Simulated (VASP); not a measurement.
Crystal: AcBr3.

```xyz
8
Lattice="8.1762 0.0000 0.0000 -4.0881 7.0808 0.0000 0.0000 0.0000 4.7517" Properties=species:S:1:pos:R:3 pbc="T T T"
Ac    4.0881    2.3603    3.5638
Ac    0.0000    4.7205    1.1879
Br   -1.3613    6.4931    3.5638
Br    4.9425    4.4255    1.1879
Br    2.2157    5.0132    3.5638
Br    5.4494    0.5877    1.1879
Br   -0.8544    2.6553    3.5638
Br    1.8723    2.0676    1.1879
```

The cell isn't the ideal one: volume scaled by 1.04.

* Program: VASP 6.6.1
* Task: relaxation of cell and atoms
* Functional: AM05
* Potentials or basis: VASP PAW PBE potentials, release 64 (Ac, Br)
* Cutoff: 580 eV
* k mesh: 4 × 4 × 6
* Occupations: gaussian, width 0.05 eV
* Spin: no spin polarisation

At the start: pressure -2.3 GPa; volume 34.39 Å³/atom.

**Question.** How do energy, volume and symmetry change on relaxing?

**Answer.** Over 15 steps the energy falls by 24.1 meV/atom and the volume is 33.45 Å³/atom (-2.7 %); space group P6_3/m (No. 176, to 0.05 Å).

The path:
```
step  energy change (eV)  largest force (eV/Å)  pressure (GPa)  volume (Å³)
   1              0.0000                0.4451           -2.26       275.10
   2             -0.1396                0.1373            0.74       256.23
   3             -0.1447                0.1890            0.21       259.03
   4             -0.1560                0.1621            0.19       259.92
   5             -0.1793                0.0826            0.13       262.61
   6             -0.1816                0.0984            0.07       268.03
   7             -0.1877                0.0428            0.09       265.58
   8             -0.1906                0.0357           -0.12       267.43
   9             -0.1909                0.0364           -0.21       268.18
  10             -0.1925                0.0221           -0.09       267.81
  11             -0.1931                0.0082            0.02       267.42
  12             -0.1931                0.0090            0.01       267.45
  13             -0.1931                0.0095            0.01       267.46
  14             -0.1931                0.0086            0.01       267.50
  15             -0.1932                0.0044           -0.01       267.60
```

Final structure:
```
Ac Br
1.0
     8.13918    0.00000    0.00000
    -4.06959    7.04874    0.00000
     0.00000    0.00000    4.66442
Ac Br
2 6
Cartesian
  4.0696 2.3496 3.4983
  0.0000 4.6992 1.1661
  -1.2595 6.4415 3.4983
  4.9487 4.3115 1.1661
  2.1387 4.9188 3.4983
  5.3291 0.6072 1.1661
  -0.8791 2.7372 3.4983
  1.9309 2.1300 1.1661
```

Caveat: the PAW data sets were made with another functional, which shifts forces and pressure a little.

The AM05 cell relaxation behind this (8 atoms in its input) needed 32 min of wall time on one MPI rank of Intel Xeon 6975P-C (Granite Rapids). The host was shared with other jobs, which can slow a run.
